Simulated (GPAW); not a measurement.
# TiH2 (I4/mmm) in GPAW: a series of runs, part 2 of 2

GPAW 26.7.0. Earlier steps stand in the parts before.

**3. Band structure, RPBE+D3(BJ)+U, collinear spin, ferromagnetic start (cell strained at random at fixed volume)**

run.py

```python
from ase.calculators.mixing import SumCalculator
from ase.dft.bandgap import bandgap
from ase.io import read, write
from ase.units import Bohr, GPa
from dftd3.ase import DFTD3
from gpaw import GPAW, PW
from gpaw.elf import elf_from_dft_calculation

atoms = read('POSCAR')
atoms.set_initial_magnetic_moments([1.0, 0.0, 0.0])

calc = GPAW(mode=PW(400),
            xc='RPBE',
            kpts={'size': (5, 5, 6), 'gamma': True},
            occupations={'name': 'fermi-dirac', 'width': 0.05},
            setups={'Ti': ':d,2.0'},
            nbands=18,
            convergence={'density': 1e-05, 'energy': 1e-05},
            maxiter=50,
            txt='gpaw.txt')
atoms.calc = SumCalculator([calc, DFTD3(method='rpbe', damping='d3bj')])
energy = atoms.get_potential_energy()
forces = atoms.get_forces()
stress = atoms.get_stress()
calc.write('gs.gpw')
write('result.traj', atoms)
print(f'Energy: {energy:.6f} eV')
print('Forces (eV/A):')
print(forces.round(4))
print('Stress (GPa):', (stress / GPa).round(3))
print('Moments:', calc.get_magnetic_moments().round(3))
print('Fermi level:', round(calc.get_fermi_level(), 4), 'eV')
print(f'Gap: {bandgap(calc)[0]:.4f} eV, direct: {bandgap(calc, direct=True)[0]:.4f} eV')

# fields on the real-space grid
write('density.cube', atoms, data=calc.get_pseudo_density() * Bohr**3)
write('potential.cube', atoms, data=calc.get_electrostatic_potential())
write('spin.cube', atoms, data=(calc.get_pseudo_density(spin=0) - calc.get_pseudo_density(spin=1)) * Bohr**3)
write('elf.cube', atoms, data=elf_from_dft_calculation(calc).data)

path = atoms.cell.bandpath('XGY,LGZ,NGM,RG', npoints=80, eps=1e-4)
bs_calc = calc.fixed_density(kpts=path, symmetry='off', nbands=27,
                             convergence={'bands': 'CBM+6.0', 'eigenstates': 1e-6}, txt='bands.txt')
bs = bs_calc.band_structure()
bs.write('bs.json')
print(f'Gap on the path: {bandgap(bs_calc)[0]:.4f} eV')
```

POSCAR

```
TiH2
1.0
   -1.6051590000      1.5727770000      2.1880840000
    1.5783170000     -1.5314400000      2.1370660000
    1.6333610000      1.5596420000     -2.1571520000
Ti H
1 2
Direct
    0.0000000000      0.0000000000      0.0000000000
    0.2500000000      0.7500000000      0.5000000000
    0.7500000000      0.2500000000      0.5000000000
```

Potentials or basis: the program's PAW data sets (release 1.2.1) made for this functional, pw.

Launch:

```bash
$ OMP_NUM_THREADS=1 python run.py
```

The run converged, but some of its settings lie outside the range that counts as converged, so its numbers aren't taken as properties of the crystal.

Results:

* Free energy: -16.2796 eV
* Pressure: -32.1 GPa
* Largest force: 0.161 eV/Å
* Band gap along the path: none (metal or under the smearing width)
* Net moment: 0.00 μB per cell
* Dispersion energy per atom: -1.284 eV

Caveat: the k mesh is coarse (spacing up to 0.49 Å⁻¹), so the values aren't converged; the cutoff is short for stress and forces, so pressures can be off by a GPa or more; pairwise dispersion overbinds metals, which lowers pressure and volume; the U is typed as a test and isn't derived for this compound.

**4. Density of states, M06-L+D4 (cell strained at random at fixed volume)**

run.py

```python
import numpy as np
from ase.calculators.mixing import SumCalculator
from ase.dft.bandgap import bandgap
from ase.io import read, write
from ase.units import GPa
from dftd4.ase import DFTD4
from gpaw import GPAW, PW

atoms = read('TiH2.cif')

calc = GPAW(mode=PW(600),
            xc='M06-L',
            kpts={'size': (5, 5, 6), 'gamma': True},
            occupations={'name': 'fermi-dirac', 'width': 0.05},
            nbands=18,
            convergence={'density': 1e-05, 'energy': 1e-05},
            maxiter=150,
            txt='gpaw.txt')
atoms.calc = SumCalculator([calc, DFTD4(method='m06l')])
energy = atoms.get_potential_energy()
forces = atoms.get_forces()
stress = atoms.get_stress()
calc.write('gs.gpw')
write('result.traj', atoms)
print(f'Energy: {energy:.6f} eV')
print('Forces (eV/A):')
print(forces.round(4))
print('Stress (GPa):', (stress / GPa).round(3))
print('Fermi level:', round(calc.get_fermi_level(), 4), 'eV')
print(f'Gap: {bandgap(calc)[0]:.4f} eV, direct: {bandgap(calc, direct=True)[0]:.4f} eV')

dense = calc.fixed_density(kpts={'size': (7, 7, 9), 'gamma': True}, update_fermi_level=True,
                           nbands=27, convergence={'bands': 'CBM+6.0', 'eigenstates': 1e-6}, txt='dos.txt')
ef = dense.get_fermi_level()
dos = dense.dos(shift_fermi_level=False)
energies = np.linspace(ef - 14, ef + 6, 401)
spins = [None]
columns = [energies] + [dos.raw_dos(energies, spin=s, width=0.1) for s in spins]
for symbol, l in [('H', 0), ('Ti', 0), ('Ti', 1), ('Ti', 2)]:
    for s in spins:
        columns.append(sum(dos.raw_pdos(energies, a=a.index, l=l, spin=s, width=0.1)
                           for a in atoms if a.symbol == symbol))
np.savetxt('dos.dat', np.array(columns).T, fmt='%.4f')
print('Fermi level on the dense mesh:', round(ef, 4), 'eV')
```

TiH2.cif

```cif
data_TiH2
_cell_length_a 3.13071816
_cell_length_b 3.18279276
_cell_length_c 3.04039683
_cell_angle_alpha 119.17389531
_cell_angle_beta 118.11199922
_cell_angle_gamma 92.80445919
_space_group_name_H-M_alt 'P1'
_space_group_name_Hall 'P 1'
_space_group_IT_number 1
loop_
_space_group_symop_operation_xyz
'x,y,z'
loop_
_atom_site_label
_atom_site_type_symbol
_atom_site_symmetry_multiplicity
_atom_site_Wyckoff_symbol
_atom_site_fract_x
_atom_site_fract_y
_atom_site_fract_z
_atom_site_occupancy
Ti1 Ti 1 a 0.0000000000 0.0000000000 0.0000000000 1
H1 H 1 a 0.2500000000 0.7500000000 0.5000000000 1
H2 H 1 a 0.7500000000 0.2500000000 0.5000000000 1
```

Potentials or basis: GPAW PAW data sets (gpaw-data 1.2.1), pw.

Launch:

```bash
$ OMP_NUM_THREADS=1 python run.py
```

It converged, with:

```yaml
Free_energy: -20.6242 eV
Pressure: -1.9 GPa
Largest_force: 0.204 eV/Å
Band_gap_on_the_k_mesh: none (metal or under the smearing width)
Dispersion_energy_per_atom: -0.037 eV
Density_of_states_at_the_Fermi_level: 1.55 states/eV per cell
```

Forces on the atoms (eV/Å):
```
Ti   0.000  0.000  0.000
H    0.159 -0.084 -0.096
H   -0.159  0.084  0.096
```

Stress tensor (GPa, compression positive):
```
-1.35 -0.01 -2.02
-0.01 -3.32 -0.88
-2.02 -0.88 -1.13
```

Levels at points of the mesh, in eV from the Fermi level:
```tsv
k point	band 4	band 5	band 6	band 7	band 8	band 9	band 10	band 11
(0.00, 0.00, 0.00)	-35.23	-11.06	-0.36	-0.19	-0.06	0.09	1.16	1.55
(0.00, 0.00, 0.50)	-35.35	-6.45	-5.68	-3.27	2.19	2.35	2.63	7.13
```

States per cell in windows of 0.5 eV (zero at the Fermi level; states under -8 eV left out):
```
from (eV)  total
     -8.0   0.26
     -7.5   0.40
     -7.0   0.37
     -6.5   0.60
     -6.0   0.94
     -5.5   0.33
     -5.0   0.15
     -4.5   0.11
     -4.0   0.06
     -3.5   0.06
     -3.0   0.16
     -2.5   0.34
     -2.0   0.38
     -1.5   0.27
     -1.0   0.39
     -0.5   0.43
      0.0   0.78
      0.5   0.97
      1.0   0.85
      1.5   0.95
      2.0   1.44
      2.5   0.61
      3.0   0.36
      3.5   0.19
      4.0   0.28
      4.5   0.58
      5.0   0.58
      5.5   0.31
```

Caveat: the k mesh is coarse (spacing up to 0.49 Å⁻¹), so the values aren't converged; the PAW data sets were made with another functional, which shifts forces and pressure a little; pairwise dispersion overbinds metals, which lowers pressure and volume.

**5. Single point, revPBE+U, collinear spin, ferromagnetic start (volume scaled by 0.92)**

run.py

```python
from ase import Atoms
from ase.dft.bandgap import bandgap
from ase.io import write
from ase.units import GPa
from gpaw import GPAW, PW

atoms = Atoms(['Ti', 'H', 'H'],
              cell=[[-1.5527380611, 1.5527380611, 2.0750182607],
                    [1.5527380611, -1.5527380611, 2.0750182607],
                    [1.5527380611, 1.5527380611, -2.0750182607]],
              scaled_positions=[[0.0, 0.0, 0.0],
                                [0.25, 0.75, 0.5],
                                [0.75, 0.25, 0.5]],
              pbc=True)
atoms.set_initial_magnetic_moments([1.0, 0.0, 0.0])

calc = GPAW(mode=PW(600),
            xc='revPBE',
            kpts={'size': (12, 12, 12), 'gamma': True},
            occupations={'name': 'fermi-dirac', 'width': 0.05, 'fixmagmom': True},
            setups={'Ti': ':d,1.0'},
            nbands=18,
            convergence={'density': 1e-05, 'forces': 0.0001},
            maxiter=50,
            txt='gpaw.txt')
atoms.calc = calc
energy = atoms.get_potential_energy()
forces = atoms.get_forces()
stress = atoms.get_stress()
calc.write('gs.gpw')
write('result.traj', atoms)
print(f'Energy: {energy:.6f} eV')
print('Forces (eV/A):')
print(forces.round(4))
print('Stress (GPa):', (stress / GPa).round(3))
print('Moments:', calc.get_magnetic_moments().round(3))
print('Fermi levels:', calc.get_fermi_levels().round(4), 'eV')
```

Potentials or basis: the program's PAW data sets (release 1.2.1) made for this functional, pw.

Launch:

```bash
$ OMP_NUM_THREADS=1 python run.py
```

It converged, with:

```yaml
Free_energy: -13.1252 eV
Pressure: 20.9 GPa
Net_moment: 1.00 μB per cell
Site_moments: Ti +0.70; H -0.01 μB
```

Stress tensor (GPa, compression positive):
```
18.49  0.00  0.00
 0.00 18.49  0.00
 0.00  0.00 25.68
```

Caveat: the gap line of the log is wrong at fixed moment; the total moment is fixed, so each spin has its own Fermi level; the U is typed as a test and isn't derived for this compound.

**6. The runs side by side**

```tsv
task	level	potentials or basis	spin	U	fixed moment (μB)	cell	k mesh	maxiter	k mesh for the DOS	dos width	U projector left unscaled	convergence	other keys	mesh quality	gap on the mesh (eV)	pressure (GPa)	moment (μB)
density of states	BP86+D3M(BJ)	PAW data sets generated in the run's folder for this functional, pw	collinear, random start	-	-	volume scaled by 1.08	9 × 9 × 9	150	13 × 13 × 13	0.1 eV	-	-	-	not flagged	none	-16.0	0.00
density of states	M06-L+D4	GPAW PAW data sets (gpaw-data 1.2.1), pw	off	-	-	cell strained at random at fixed volume	5 × 5 × 6	150	7 × 7 × 9	0.1 eV	-	-	-	coarse	none	-1.9	-
single point	revPBE+U	the program's PAW data sets (release 1.2.1) made for this functional, pw	collinear, ferromagnetic start	Ti d U = 1 eV	1.0	volume scaled by 0.92	12 × 12 × 12	50	-	-	no	density=1e-05 forces=0.0001	several, not listed	not flagged	-	20.9	1.00
```

Alike in all rows: cutoff (eV) 600; smearing fermi-dirac 0.05 eV.

Caveats: some runs use coarse meshes; pairwise dispersion overbinds metals, which lowers pressure and volume (some runs); the PAW data sets were made with another functional, which shifts forces and pressure a little (some runs); the total moment is fixed, so each spin has its own Fermi level (some runs); the U is typed as a test and isn't derived for this compound (some runs).

Total energies depend on the potentials used, so only differences within one code and one set of settings carry meaning.
